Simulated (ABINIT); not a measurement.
# CuSn (P1) in ABINIT: single point with LDA

Aim: the single point of CuSn with LDA.

All numbers are computed with ABINIT 10.8.3 (patched build); they aren't measurements. Logs are shortened: lines on timing, memory, paths and dates and some standing lists are left out, and cuts for length are marked. The log counts tension as positive stress, the text compression.

### Step 1. The crystal as given

The typed cell holds 4 atoms: a = 4.190 Å, b = 4.190 Å, c = 5.086 Å, α = 90.00°, β = 90.00°, γ = 120.00°.

### Step 2. Single point, LDA, spin-orbit coupling, no magnetisation

The input, run.abi:

```
# Pseudopotentials
pp_dirpath "./"
pseudos "Cu.hgh, Sn.hgh"

# Structure
acell 4.19000154 4.1900015439 5.086 Angstrom
rprim
     1.0000000000     0.0000000000     0.0000000000
    -0.4999999995     0.8660254041     0.0000000000
     0.0000000000     0.0000000000     1.0000000000
ntypat 2
znucl 29 50
natom 4
typat 1 1 2 2
xred
     0.9320256200     0.9542454300     0.0321458700
     0.9320256200     0.9542454300     0.5321458700
     0.5372564600     0.8039303900     0.1535623800
     0.5986922900     0.2875787600     0.7821458700
chkprim 0
chksymtnons 0
tolsym 1.0e-6

# Plane-wave basis
ecut 14.0

# k points
kptopt 1
ngkpt 5 5 4
nshiftk 1
shiftk 0.0 0.0 0.0

# Exchange and correlation
ixc 7

# Bands and occupations
nband 18
occopt 3
tsmear 0.05 eV

# Spin
nspinor 2
nspden 1
so_psp 2*1

# SCF cycle
nstep 100
tolvrs 1.0e-10

# Output
iomode 3
prtwf 0
prteig 0
prtebands 0
prtvol 2
prtden 1
prtvha 1
prtvclmb 1
prtpot 1
```

Potentials or basis: HGH LDA.

Started as:

```bash
abinit run.abi > log 2>&1
```

run.abo:

```text
.Version 10.8.3 of ABINIT
 Symmetries : space group P1 (#  1); Bravais aP (primitive triclinic)
================================================================================
 Values of the parameters that define the memory need of the present run
     intxc =       0    ionmov =       0      iscf =       7    lmnmax =       9
     lnmax =       9     mgfft =      36  mpssoang =       5    mqgrid =    3001
     natom =       4  nloc_mem =       1    nspden =       1   nspinor =       2
    nsppol =       1      nsym =       1    n1xccc =       0    ntypat =       2
    occopt =       3   xclevel =       1
       mpw =        1325          nfft =       32400          nkpt =          51
================================================================================
================================================================================

--------------------------------------------------------------------------------
------------- Echo of variables that govern the present computation ------------
--------------------------------------------------------------------------------
 -outvars: echo values of preprocessed input variables --------
            acell      7.9179553777E+00  7.9179553851E+00  9.6111470764E+00 Bohr
              amu      6.35460000E+01  1.18710000E+02
          chkprim           0
      chksymtnons           0
             ecut      1.40000000E+01 Hartree
              ixc           7
         kptrlatt        5    0    0      0    5    0      0    0    4
          kptrlen      3.84445883E+01
            natom           4
            nband          18
            ngfft          30      30      36
             nkpt          51
          nspinor           2
            nstep         100
             nsym           1
           ntypat           2
           occopt           3
        prtebands           0
           prteig           0
           prtpot           1
         prtvclmb           1
           prtvha           1
           prtvol           2
            prtwf           0
            rprim      1.0000000000E+00  0.0000000000E+00  0.0000000000E+00
                      -4.9999999950E-01  8.6602540410E-01  0.0000000000E+00
                       0.0000000000E+00  0.0000000000E+00  1.0000000000E+00
          spgroup           1
           tolsym      1.00000000E-06
           tolvrs      1.00000000E-10
           tsmear      1.83746611E-03 Hartree
            typat      1  1  2  2
           xangst      1.9060438726E+00  3.4626205614E+00  1.6349389482E-01
                       1.9060438726E+00  3.4626205614E+00  2.7064938948E+00
                       5.6687060882E-01  2.9171802251E+00  7.8101826468E-01
                       1.9060438935E+00  1.0435220291E+00  3.9779938948E+00
            xcart      3.6019009033E+00  6.5434045389E+00  3.0895868447E-01
                       3.6019009033E+00  6.5434045389E+00  5.1145322227E+00
                       1.0712301995E+00  5.5126716854E+00  1.4759106196E+00
                       3.6019009427E+00  1.9719708414E+00  7.5173189917E+00
             xred      9.3202562000E-01  9.5424543000E-01  3.2145870000E-02
                       9.3202562000E-01  9.5424543000E-01  5.3214587000E-01
                       5.3725646000E-01  8.0393039000E-01  1.5356238000E-01
                       5.9869229000E-01  2.8757876000E-01  7.8214587000E-01
            znucl       29.00000   50.00000

================================================================================

 chkinp: Checking input parameters for consistency.

================================================================================
== DATASET  1 ==================================================================

--- !DatasetInfo
iteration_state: {dtset: 1, }
dimensions: {natom: 4, nkpt: 51, mband: 18, nsppol: 1, nspinor: 2, nspden: 1, mpw: 1325, }
cutoff_energies: {ecut:  14.0, pawecutdg:  -1.0, }
electrons: {nelect:   1.00000000E+01, charge:   0.00000000E+00, occopt:   3.00000000E+00, tsmear:   1.83746611E-03, }
meta: {optdriver: 0, ionmov: 0, optcell: 0, iscf: 7, paral_kgb: 0, }
...

 Exchange-correlation functional for the present dataset will be:
  LDA: Perdew-Wang 92 LSD fit to Ceperley-Alder data - ixc=7
  J.P.Perdew and Y.Wang, PRB 45, 13244 (1992)

 Real(R)+Recip(G) space primitive vectors, cartesian coordinates (Bohr,Bohr^-1):
 R(1)=  7.9179554  0.0000000  0.0000000  G(1)=  0.1262952  0.0729166  0.0000000
 R(2)= -3.9589777  6.8571505  0.0000000  G(2)=  0.0000000  0.1458332  0.0000000
 R(3)=  0.0000000  0.0000000  9.6111471  G(3)=  0.0000000  0.0000000  0.1040459
 Unit cell volume ucvol=  5.2183350E+02 bohr^3
 Angles (23,13,12)=  9.00000000E+01  9.00000000E+01  1.20000000E+02 degrees

 getcut: wavevector=  0.0000  0.0000  0.0000  ngfft=  30  30  36
         ecut(hartree)=     14.000   => boxcut(ratio)=   2.22381

 getcut : COMMENT -
  Note that boxcut > 2.2 ; recall that boxcut=Gcut(box)/Gcut(sphere) = 2
[... 102 lines left out ...]
  5.99E-16 6.74E-16 1.21E-15 1.23E-15 1.75E-15 1.86E-15 2.10E-10 2.30E-10
  2.18E-08 6.33E-08
   0.4000  0.0000  0.0000    1  1.25841E-14 kpt; spin; max resid(k); each band:
  1.81E-15 1.79E-15 1.23E-15 1.21E-15 4.32E-16 4.22E-16 1.09E-15 1.14E-15
  9.15E-16 9.97E-16 1.39E-15 1.39E-15 2.02E-15 2.01E-15 1.39E-15 1.39E-15
  8.08E-15 1.26E-14
   0.0000  0.2000  0.0000    1  1.16388E-11 kpt; spin; max resid(k); each band:
  1.53E-15 1.48E-15 3.83E-16 3.93E-16 2.15E-15 1.50E-15 2.75E-15 2.00E-15
  5.46E-16 4.88E-16 3.61E-16 3.75E-16 2.21E-15 2.77E-15 3.00E-13 7.62E-13
  2.07E-12 1.16E-11
   0.2000  0.2000  0.0000    1  1.06450E-08 kpt; spin; max resid(k); each band:
[... 172 lines left out ...]
  7.33E-16 7.50E-16 3.29E-16 3.14E-16 1.12E-15 1.09E-15 9.93E-16 8.52E-16
  1.32E-15 1.53E-15 9.45E-16 9.97E-16 1.91E-15 1.99E-15 6.98E-14 2.61E-13
  3.37E-11 5.28E-09
   0.4000  0.4000  0.5000    1  7.34043E-07 kpt; spin; max resid(k); each band:
  8.81E-16 8.98E-16 2.36E-16 2.29E-16 9.19E-16 9.06E-16 7.72E-16 6.95E-16
  1.64E-15 1.87E-15 1.28E-15 1.51E-15 2.72E-15 3.39E-15 1.34E-13 6.10E-13
  1.68E-07 7.34E-07
  -0.4000  0.4000  0.5000    1  1.52018E-11 kpt; spin; max resid(k); each band:
  1.09E-15 1.09E-15 3.45E-16 3.59E-16 2.74E-15 2.80E-15 2.04E-15 2.00E-15
  1.05E-15 1.10E-15 9.16E-16 8.11E-16 1.22E-15 1.23E-15 2.19E-15 2.16E-15
  5.27E-12 1.52E-11
  -0.2000  0.4000  0.5000    1  3.06829E-10 kpt; spin; max resid(k); each band:
  1.24E-15 1.23E-15 6.07E-16 6.61E-16 2.72E-15 2.77E-15 1.72E-15 1.72E-15
  8.70E-16 1.07E-15 7.94E-16 8.47E-16 2.00E-15 1.92E-15 3.81E-15 5.84E-15
  3.96E-11 3.07E-10
 reduced coordinates (array xred) for    4 atoms
       0.932025620000      0.954245430000      0.032145870000
       0.932025620000      0.954245430000      0.532145870000
       0.537256460000      0.803930390000      0.153562380000
       0.598692290000      0.287578760000      0.782145870000
 rms dE/dt=  8.2299E-01; max dE/dt=  1.5294E+00; dE/dt below (all hartree)
    1      -1.670222066718      0.260520085882      1.148187383232
    2       0.087709331319     -0.005548124350     -0.106181549003
    3       1.529439330080     -0.145336056054     -1.233377920126
    4       0.053073690467     -0.109636776137      0.191372498196

 cartesian coordinates (angstrom) at end:
    1      1.90604387263884     3.46262056136949     0.16349389482000
    2      1.90604387263884     3.46262056136949     2.70649389482000
    3      0.56687060881512     2.91718022513746     0.78101826468000
    4      1.90604389349218     1.04352202911691     3.97799389482000

 cartesian forces (hartree/bohr) at end:
    1      0.21094109000694     0.08379439307775    -0.11946412546118
    2     -0.01107726121806    -0.00558639091570     0.01104776060899
    3     -0.19316088381789    -0.09032670201249     0.12832786902546
    4     -0.00670294497099     0.01211869985045    -0.01991150417326
 frms,max,avg= 1.0351797E-01 2.1094109E-01  -9.003E-09  2.654E-08 -1.072E-08 h/b

 cartesian forces (eV/Angstrom) at end:
    1     10.84702697122278     4.30888093790373    -6.14309232463117
    2     -0.56961567419448    -0.28726377081110     0.56809869188297
    3     -9.93273200820598    -4.64478576895022     6.59888434459514
    4     -0.34467928882233     0.62316860185758    -1.02389071184694
 frms,max,avg= 5.3231078E+00 1.0847027E+01  -4.630E-07  1.365E-06 -5.515E-07 e/A
 length scales=  7.917955377732  7.917955385102  9.611147076367 bohr
              =  4.190001540000  4.190001543900  5.086000000000 angstroms
 Fermi (or HOMO) energy (hartree) =   0.00670   Average Vxc (hartree)=  -0.29950
 Eigenvalues (hartree) for nkpt=  51  k points:
 kpt#   1, nband= 18, wtk=  0.01000, kpt=  0.0000  0.0000  0.0000 (reduced coord)
  -0.39204   -0.39204   -0.18315   -0.18315   -0.11115   -0.11115   -0.00639   -0.00639
   0.03584    0.03584    0.11327    0.11327    0.12019    0.12019    0.15878    0.15878
   0.17390    0.17390
      occupation numbers for kpt#   1
   1.00000    1.00000    1.00000    1.00000    1.00000    1.00000    0.99919    0.99919
   0.00000    0.00000    0.00000    0.00000    0.00000    0.00000    0.00000    0.00000
   0.00000    0.00000
 kpt#   2, nband= 18, wtk=  0.02000, kpt=  0.2000  0.0000  0.0000 (reduced coord)
  -0.38051   -0.38045   -0.17231   -0.17212   -0.10358   -0.10310   -0.06776   -0.06739
  -0.02904   -0.02882    0.05012    0.05135    0.15273    0.15598    0.20580    0.20901
   0.21932    0.22309
      occupation numbers for kpt#   2
   1.00000    1.00000    1.00000    1.00000    1.00000    1.00000    1.00000    1.00000
   1.00000    1.00000    0.00000    0.00000    0.00000    0.00000    0.00000    0.00000
   0.00000    0.00000
 kpt#   3, nband= 18, wtk=  0.02000, kpt=  0.4000  0.0000  0.0000 (reduced coord)
[... 376 lines left out ...]
  -0.32005   -0.31964   -0.24728   -0.24631   -0.16821   -0.16678   -0.10372   -0.10250
  -0.00223   -0.00176    0.01990    0.02124    0.12153    0.12204    0.14443    0.14487
   0.22059    0.22276
      occupation numbers for kpt#  50
   1.00000    1.00000    1.00000    1.00000    1.00000    1.00000    1.00000    1.00000
   0.99229    0.99010    0.00076    0.00037    0.00000    0.00000    0.00000    0.00000
   0.00000    0.00000
 kpt#  51, nband= 18, wtk=  0.02000, kpt= -0.2000  0.4000  0.5000 (reduced coord)
  -0.33152   -0.33113   -0.24620   -0.24533   -0.15294   -0.15131   -0.06685   -0.06438
  -0.04563   -0.04337    0.01626    0.01908    0.16735    0.17051    0.18289    0.18687
   0.23813    0.24010
      occupation numbers for kpt#  51
   1.00000    1.00000    1.00000    1.00000    1.00000    1.00000    1.00000    1.00000
   1.00000    1.00000    0.00546    0.00118    0.00000    0.00000    0.00000    0.00000
   0.00000    0.00000
 Total charge density [el/Bohr^3]
)     Maximum=    6.5233E-02  at reduced coord.    0.7667    0.9000    0.2500
)Next maximum=    6.5020E-02  at reduced coord.    0.7667    0.8667    0.2500
)     Minimum=    7.4037E-06  at reduced coord.    0.6000    0.2667    0.7778
)Next minimum=    7.5068E-06  at reduced coord.    0.5333    0.8000    0.1667
   Integrated=    1.0000E+01

--- !EnergyTerms
iteration_state     : {dtset: 1, }
comment             : Components of total free energy in Hartree
kinetic             :  2.95025378898903E+00
hartree             :  4.28046093508498E-01
xc                  : -2.56249081955548E+00
Ewald energy        : -7.97320852772623E+00
psp_core            :  1.04992242423525E+00
local_psp           : -1.64733585540732E+00
non_local_psp       : -4.02635638436293E-01
internal            : -8.15744853439253E+00
'-kT*entropy'       : -6.12362126445548E-04
total_energy        : -8.15806089651898E+00
total_energy_eV     : -2.21992146073412E+02
band_energy         : -1.58269315954463E+00
...

 Cartesian components of stress tensor (hartree/bohr^3)
  sigma(1 1)=  1.51016287E-04  sigma(3 2)=  3.22275229E-04
  sigma(2 2)=  6.52047447E-04  sigma(3 1)=  4.89333513E-04
  sigma(3 3)=  8.47706432E-04  sigma(2 1)= -2.54601642E-04

-Cartesian components of stress tensor (GPa)         [Pressure= -1.6189E+01 GPa]
- sigma(1 1)=  4.44305257E+00  sigma(3 2)=  9.48166460E+00
- sigma(2 2)=  1.91838982E+01  sigma(3 1)=  1.43966890E+01
- sigma(3 3)=  2.49403843E+01  sigma(2 1)= -7.49063892E+00

== END DATASET(S) ==============================================================
================================================================================

 -outvars: echo values of variables after computation  --------
            acell      7.9179553777E+00  7.9179553851E+00  9.6111470764E+00 Bohr
           etotal     -8.1580608965E+00
            fcart      2.1094109001E-01  8.3794393078E-02 -1.1946412546E-01
                      -1.1077261218E-02 -5.5863909157E-03  1.1047760609E-02
                      -1.9316088382E-01 -9.0326702012E-02  1.2832786903E-01
                      -6.7029449710E-03  1.2118699850E-02 -1.9911504173E-02
            rprim      1.0000000000E+00  0.0000000000E+00  0.0000000000E+00
                      -4.9999999950E-01  8.6602540410E-01  0.0000000000E+00
                       0.0000000000E+00  0.0000000000E+00  1.0000000000E+00
           strten      1.5101628742E-04  6.5204744663E-04  8.4770643246E-04
                       3.2227522941E-04  4.8933351268E-04 -2.5460164191E-04
           xangst      1.9060438726E+00  3.4626205614E+00  1.6349389482E-01
                       1.9060438726E+00  3.4626205614E+00  2.7064938948E+00
                       5.6687060882E-01  2.9171802251E+00  7.8101826468E-01
                       1.9060438935E+00  1.0435220291E+00  3.9779938948E+00
             xred      9.3202562000E-01  9.5424543000E-01  3.2145870000E-02
                       9.3202562000E-01  9.5424543000E-01  5.3214587000E-01
                       5.3725646000E-01  8.0393039000E-01  1.5356238000E-01
                       5.9869229000E-01  2.8757876000E-01  7.8214587000E-01
 Calculation completed.
```

It took 89 s on 1 thread of Arm Neoverse V1, shared host; peak memory 0.09 GiB.

Results:

```yaml
Free_energy: -221.9921 eV
Pressure: -16.2 GPa
Largest_force: 13.189 eV/Å
Band_gap_on_the_k_mesh: none (metal or under the smearing width)
Valence_electrons_inside_the_program's_atomic_spheres: Cu 0.75, 0.42; Sn 1.15, 1.00
```

Forces on the atoms (eV/Å):
```
Cu  10.847  4.309 -6.143
Cu  -0.570 -0.287  0.568
Sn  -9.933 -4.645  6.599
Sn  -0.345  0.623 -1.024
```

Caveat: so large a pressure means that the cell lies far from this level's equilibrium, or that cutoff or potentials fall short; HGH potentials are hard and often keep d shells in the core, so these values are rough; forces of over 1 eV/Å show positions far from the minimum, so gaps and moduli don't describe the material at rest.
